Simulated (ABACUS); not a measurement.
# Cu3Pd (Pm-3m) in ABACUS: further runs

Runs on Cu3Pd. Level: PBE. Tasks: single point.

Program: ABACUS 3.10.1. These are calculated values, not measurements. Logs are shortened: lines on timing, memory, paths and dates and some standing lists are left out, and cuts for length are marked.

## 1. The crystal as given

The structure is cubic, space group Pm-3m (No. 221). Conventional cell: a = 3.690 Å, b = 3.690 Å, c = 3.690 Å, α = 90.00°, β = 90.00°, γ = 90.00°. Pd (site symmetry m-3m) has 12 Cu at 2.61 Å as nearest neighbours. Around Cu (site symmetry 4/mmm) lie 4 Pd at 2.61 Å and 8 Cu at 2.61 Å.

## 2. Single point, PBE

INPUT

```
INPUT_PARAMETERS
suffix              Cu3Pd
calculation         scf
basis_type          pw
pseudo_dir          ./
symmetry            1
dft_functional      pbe
ecutwfc             92
pseudo_rcut         7
nspin               1
nbands              46
ks_solver           dav
smearing_method     fd
smearing_sigma      0.00367493
scf_thr             1e-08
scf_nmax            100
mixing_type         broyden
mixing_beta         0.7
cal_force           1
cal_stress          1
kpar                4
```

STRU

```
ATOMIC_SPECIES
Pd 106.4200 Pd.upf
Cu 63.5460 Cu.upf

LATTICE_CONSTANT
1.8897261246

LATTICE_VECTORS
3.6900000000 0.0000000000 0.0000000000
0.0000000000 3.6900000000 0.0000000000
0.0000000000 0.0000000000 3.6900000000

ATOMIC_POSITIONS
Direct

Pd
0.0
1
0.0000000000 0.0000000000 0.0000000000 1 1 1

Cu
0.0
3
0.5000000000 0.5000000000 0.0000000000 1 1 1
0.5000000000 0.0000000000 0.5000000000 1 1 1
0.0000000000 0.5000000000 0.5000000000 1 1 1
```

KPT

```
K_POINTS
0
Gamma
5 5 5 0 0 0
```

Potentials or basis: PseudoDojo NC SR 0.4.1 PBE standard, plane waves.

Launch:

```sh
$ OMP_NUM_THREADS=1 mpirun -np 4 abacus > log
```

running log:

```text
ABACUS v3.10.1

               Atomic-orbital Based Ab-initio Computation at UStc

 ------------------------------------------------------------------------------------

 READING GENERAL INFORMATION
                           global_out_dir = OUT.Cu3Pd/
                           global_in_card = INPUT
                               pseudo_dir = ./
[... 8 lines left out ...]

 READING ATOM TYPE 1
                               atom label = Pd
                      L=0, number of zeta = 1
                      L=1, number of zeta = 1
                      L=2, number of zeta = 1
             number of atom for this type = 1

 READING ATOM TYPE 2
                               atom label = Cu
                      L=0, number of zeta = 1
                      L=1, number of zeta = 1
                      L=2, number of zeta = 1
             number of atom for this type = 3

                        TOTAL ATOM NUMBER = 4
DIRECT COORDINATES
    atom                   x                   y                   z     mag                  vx                  vy                  vz
taud_Pd1            0.0000000000        0.0000000000        0.0000000000  0.0000        0.0000000000        0.0000000000        0.0000000000
taud_Cu1            0.5000000000        0.5000000000        0.0000000000  0.0000        0.0000000000        0.0000000000        0.0000000000
taud_Cu2            0.5000000000        0.0000000000        0.5000000000  0.0000        0.0000000000        0.0000000000        0.0000000000
taud_Cu3            0.0000000000        0.5000000000        0.5000000000  0.0000        0.0000000000        0.0000000000        0.0000000000

                          Volume (Bohr^3) = 339.059
                             Volume (A^3) = 50.2433

 Lattice vectors: (Cartesian coordinate: in unit of a_0)
                +3.69                  +0                  +0
                   +0               +3.69                  +0
                   +0                  +0               +3.69
 Reciprocal vectors: (Cartesian coordinate: in unit of 2 pi/a_0)
            +0.271003                  -0                  +0
                   -0           +0.271003                  -0
                   +0                  -0           +0.271003
 The esolver type has been set to : ksdft_pw

                PAO radial cut off (Bohr) = 7

 Read in pseudopotential file is Pd.upf
                     pseudopotential type = NC
          exchange-correlation functional = PBE
                 nonlocal core correction = 1
                        valence electrons = 18
                                     lmax = 2
                           number of zeta = 3
                     number of projectors = 6
                           L of projector = 0
                           L of projector = 0
                           L of projector = 1
                           L of projector = 1
                           L of projector = 2
                           L of projector = 2
                PAO radial cut off (Bohr) = 7

 Read in pseudopotential file is Cu.upf
                     pseudopotential type = NC
          exchange-correlation functional = PBE
                 nonlocal core correction = 1
                        valence electrons = 19
                                     lmax = 2
                           number of zeta = 4
[... 5 lines left out ...]
                           L of projector = 2
                           L of projector = 2
     initial pseudo atomic orbital number = 39

 SETUP THE ELECTRONS NUMBER
            electron number of element Pd = 18
      total electron number of element Pd = 18
            electron number of element Cu = 19
      total electron number of element Cu = 57
            AUTOSET number of electrons:  = 75
                           occupied bands = 38
                                   NBANDS = 46
                                   NLOCAL = 36

%%%%%%%%%%%%%%%%%%%%%%%%%%%%%%%%%%%%%%%%%%%%%%%%%%%%%%%%%%%%%%%%%%%%%%%%%%%%%%%%%%%%%%%%%%%%%%%%%%%%%%%%%%
 Warning: the number of valence electrons in pseudopotential > 10 for Pd: [Kr] 4d10
 Warning: the number of valence electrons in pseudopotential > 11 for Cu: [Ar] 3d10 4s1
 Pseudopotentials with additional electrons can yield (more) accurate outcomes, but may be less efficient.
 If you're confident that your chosen pseudopotential is appropriate, you can safely ignore this warning.
%%%%%%%%%%%%%%%%%%%%%%%%%%%%%%%%%%%%%%%%%%%%%%%%%%%%%%%%%%%%%%%%%%%%%%%%%%%%%%%%%%%%%%%%%%%%%%%%%%%%%%%%%%

 SETUP THE PLANE WAVE BASIS
 energy cutoff for charge/potential (unit:Ry) = 368
            fft grid for charge/potential = [ 45, 45, 45 ]
                        fft grid division = [ 1, 1, 1 ]
        big fft grid for charge/potential = [ 45, 45, 45 ]
                                     nbxx = 91125
                                     nrxx = 91125

 SETUP PLANE WAVES FOR CHARGE/POTENTIAL
                    number of plane waves = 40483
                         number of sticks = 1433

 PARALLEL PW FOR CHARGE/POTENTIAL
     PROC   COLUMNS(POT)             PW
        1           1433          40483
[... 47 lines left out ...]
(for reciprocal lattice: )
                             BRAVAIS TYPE = 1
                     BRAVAIS LATTICE NAME = 01. Cubic P (simple)
                                    ibrav = 1
                       right hand lattice = 1
(for k-lattice: )
                             BRAVAIS TYPE = 1
                     BRAVAIS LATTICE NAME = 01. Cubic P (simple)
                                    ibrav = 1
                       right hand lattice = 1
                        ROTATION MATRICES = 48
                               nkstot_ibz = 10
K-POINTS REDUCTION ACCORDING TO SYMMETRY
     IBZ    DIRECT_X    DIRECT_Y    DIRECT_Z  WEIGHT  ibz2bz
       1  0.00000000  0.00000000  0.00000000  0.0080       0
       2  0.20000000  0.00000000  0.00000000  0.0480       1
       3  0.40000000  0.00000000  0.00000000  0.0480       2
       4  0.20000000  0.20000000  0.00000000  0.0960       6
       5  0.40000000  0.20000000  0.00000000  0.1920       7
       6  0.40000000  0.40000000  0.00000000  0.0960      12
       7  0.20000000  0.20000000  0.20000000  0.0640      31
       8  0.40000000  0.20000000  0.20000000  0.1920      32
       9  0.40000000  0.40000000  0.20000000  0.1920      37
      10  0.40000000  0.40000000  0.40000000  0.0640      62

                               nkstot now = 10
[... K-POINTS DIRECT COORDINATES: 10 rows ...]

           k-point number in this process = 3
       minimum distributed K point number = 2
[... stars of the k points ...]

[... K-POINTS CARTESIAN COORDINATES: 3 rows ...]

[... K-POINTS DIRECT COORDINATES: 3 rows ...]

 SETUP PLANE WAVES FOR WAVE FUNCTIONS
     energy cutoff for wavefunc (unit:Ry) = 92
              fft grid for wave functions = [ 45, 45, 45 ]
                    number of plane waves = 5575
                         number of sticks = 377

 PARALLEL PW FOR WAVE FUNCTIONS
     PROC   COLUMNS(POT)             PW
        1            377           5575
 --------------- sum -------------------
        1            377           5575

 SETUP NONLOCAL PSEUDOPOTENTIALS IN PLANE WAVE BASIS
 Pd non-local projectors:
 projector 1 L=0
 projector 2 L=0
 projector 3 L=1
 projector 4 L=1
 projector 5 L=2
 projector 6 L=2
 Cu non-local projectors:
 projector 1 L=0
 projector 2 L=0
 projector 3 L=1
 projector 4 L=1
 projector 5 L=2
 projector 6 L=2
      TOTAL NUMBER OF NONLOCAL PROJECTORS = 72

 Init Non-Local PseudoPotential table :
 Init Non-Local-Pseudopotential done.

                                     npwx = 5057

 Make real space PAO into reciprocal space.
       max mesh points in Pseudopotential = 701
     dq(describe PAO in reciprocal space) = 0.01
                                    max q = 1155

 number of pseudo atomic orbitals for Pd is 3
WARNING: norm of atomic wavefunction # 3 of atomic type Pd is 0.99972, renormalized

 number of pseudo atomic orbitals for Cu is 4
WARNING: norm of atomic wavefunction # 3 of atomic type Cu is 0.99994, renormalized
WARNING: norm of atomic wavefunction # 4 of atomic type Cu is 0.995767, renormalized

 -------------------------------------------
 SELF-CONSISTENT
 -------------------------------------------
                                 init_chg = atomic

 PW ALGORITHM --------------- ION=   1  ELEC=   1--------------------------------

 Density error is 1.18353784459
                          Error Threshold = 0.01
----------------------------------------------------------
     Energy           Rydberg                 eV
----------------------------------------------------------
 E_KohnSham     -1408.1124868807     -19158.3532465283
 E_Harris       -1438.3257576476     -19569.4258841744
 E_Fermi        1.4417475550         19.6159818255
----------------------------------------------------------
[... 87 lines left out ...]
 Density error is 1.58005402422e-09
                          Error Threshold = 4.16292666349e-10
----------------------------------------------------------
     Energy           Rydberg                 eV
----------------------------------------------------------
 E_KohnSham     -1408.6751172302     -19166.0082251489
 E_KS(sigma->0) -1408.6746473132     -19166.0018316001
 E_Harris       -1408.6756003228     -19166.0147979613
 E_band         -85.4506243980       -1162.6153894705
 E_one_elec     -697.2522005252      -9486.6028701808
 E_Hartree      395.8298079750       5385.5408267053
 E_xc           -182.3886425646      -2481.5247893633
 E_Ewald        -924.8631422815      -12583.4086052125
 E_entropy(-TS) -0.0009398340        -0.0127870976
 E_descf        0.0000000000         0.0000000000
 E_exx          0.0000000000         0.0000000000
 E_Fermi        1.3321408062         18.1247055031
----------------------------------------------------------

 charge density convergence is achieved
 final etot is -19166.008225 eV
 EFERMI = 18.124705503 eV

 STATE ENERGY(eV) AND OCCUPATIONS    NSPIN == 1
 1/3 kpoint (Cartesian) = 0.0000 0.0000 0.0000 (5041 pws)
       1       -94.2339      0.0160000
       2       -94.2236      0.0160000
       3       -94.2236      0.0160000
       4       -66.2325      0.0160000
       5       -51.6780      0.0160000
       6       -51.6780      0.0160000
[... 134 lines left out ...]
      45        28.2847        0.00000
      46        28.6907        0.00000

------------------------------------------------------------------------------------------
 TOTAL-FORCE (eV/Angstrom)
------------------------------------------------------------------------------------------
                       Pd1         0.0000000000         0.0000000000         0.0000000000
                       Cu1         0.0000000000         0.0000000000         0.0000000000
                       Cu2         0.0000000000         0.0000000000         0.0000000000
                       Cu3         0.0000000000         0.0000000000         0.0000000000
------------------------------------------------------------------------------------------

----------------------------------------------------------------
 TOTAL-STRESS (KBAR)
----------------------------------------------------------------
        38.2796303881         0.0000000000         0.0000000000
         0.0000000000        38.2796303881         0.0000000000
         0.0000000000         0.0000000000        38.2796303881
----------------------------------------------------------------
 TOTAL-PRESSURE: 38.279630 KBAR

 --------------------------------------------
 !FINAL_ETOT_IS -19166.0082251488893235 eV
 --------------------------------------------
```

Wall time 22 s (4 MPI ranks of Intel Xeon Platinum 8259CL at 2.50GHz (Skylake/Cascade Lake), shared host); peak memory 0.56 GiB.

What came out:

```
Free energy            : -19166.0082 eV
Pressure               : 3.8 GPa
Band gap on the k mesh : none (metal or under the smearing width)
```

Levels at points of the mesh, in eV from the Fermi level:
```csv
k point,band 35,band 36,band 37,band 38,band 39,band 40
"(0.00, 0.00, 0.00)",-0.56,-0.56,-0.56,1.86,1.86,1.86
```

Caveat: this set's palladium file may shift the pressure by some GPa.

## 3. Single point, PBE

INPUT: that of step 2 with these lines changed.

```diff
@@ -7,3 +7,3 @@
 dft_functional      pbe
-ecutwfc             92
+ecutwfc             105
 pseudo_rcut         7
```

STRU is that of step 2.

KPT is that of step 2.

Potentials or basis: PseudoDojo NC SR 0.5 PBE stringent, plane waves.

Launch:

```sh
$ OMP_NUM_THREADS=1 mpirun -np 4 abacus > log
```

Run time: 29 s. Hardware: 4 MPI ranks of Intel Xeon Platinum 8259CL at 2.50GHz (Skylake/Cascade Lake), shared host; peak memory 0.6 GiB.

The run converged. Its results:

```yaml
Free_energy: -19466.8756 eV
Pressure: 3.9 GPa
Band_gap_on_the_k_mesh: none (metal or under the smearing width)
```

Levels at points of the mesh, in eV from the Fermi level:
| k point | band 35 | band 36 | band 37 | band 38 | band 39 | band 40 |
| --- | --- | --- | --- | --- | --- | --- |
| (0.00, 0.00, 0.00) | -0.56 | -0.56 | -0.56 | 1.87 | 1.87 | 1.87 |

Caveat: this set's palladium file may shift the pressure by some GPa.
